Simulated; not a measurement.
## ThMg2: levels along high-symmetry lines

```
Mg Th
1.0
     0.00000    4.28500    4.28500
     4.28500    0.00000    4.28500
     4.28500    4.28500    0.00000
Mg Th
4 2
Direct
  0.12500 0.12500 0.12500
  0.62500 0.12500 0.12500
  0.12500 0.12500 0.62500
  0.12500 0.62500 0.12500
  0.50000 0.50000 0.50000
  0.75000 0.75000 0.75000
```

Atom numbers follow the list: Mg1, Mg2, Mg3, Mg4, Th5, Th6.

Conventional cell: a = 8.570 Å, b = 8.570 Å, c = 8.570 Å, α = 90.00°, β = 90.00°, γ = 90.00°. Around Mg (atom 1) lie 6 Mg at 3.03 Å. Th (atom 5) has 12 Mg at 3.55 Å and 4 Th at 3.71 Å as nearest neighbours.

The cell is COD entry 2310956, as deposited and not checked against the literature; nothing was relaxed.

Spin–orbit coupling is left out, though it moves levels of the heavy atoms by tenths of an eV or more.

Level of theory: DFT, PBE, all-electron LAPW, scalar-relativistic.

Sampling and basis: a Γ-centred 6×6×6 k mesh, Fermi–Dirac smearing of 0.05 eV, basis error target 1 meV/atom, no spin polarisation.

Points in fractions of the reciprocal vectors of this cell: Γ (0, 0, 0), X (0.5, 0, 0.5), U (0.625, 0.25, 0.625), K (0.375, 0.375, 0.75), L (0.5, 0.5, 0.5), W (0.5, 0.25, 0.75). The path joins them by straight lines in the order Γ–X–U–K–Γ–L–W–X; legs that retrace an earlier one aren't tabulated. Energies are in eV from the Fermi level.

**Question.** List the levels at W between -20 and 1 eV.

**Answer.** -18.08 (×2), -17.75 (×2), -17.40 (×2), -4.03 (×2), -2.56 (×2), -1.16 (×2), 0.12 (×2), 0.38 (×2), 0.87 (×2), 0.93 (×2).

**Question.** List the levels at U between -20 and 1 eV.

**Answer.** -18.09, -18.06, -17.81, -17.69, -17.41, -17.39, -4.17, -3.92, -2.91, -1.78, -1.77, -0.58, -0.34, 0.20, 0.35, 0.39, 0.55, 0.82.

**Question.** List the levels at X between -20 and 1 eV.

**Answer.** -18.08 (×2), -17.75 (×2), -17.40 (×2), -4.12 (×2), -2.18 (×2), -1.33 (×2), -0.11 (×2), 0.36 (×2).

**Question.** What is the band gap?

**Answer.** none: bands cross the Fermi level, a metal.

The run behind this (6 atoms in its input) took 18 s on 2 threads (processor not recorded). The program was a development build.
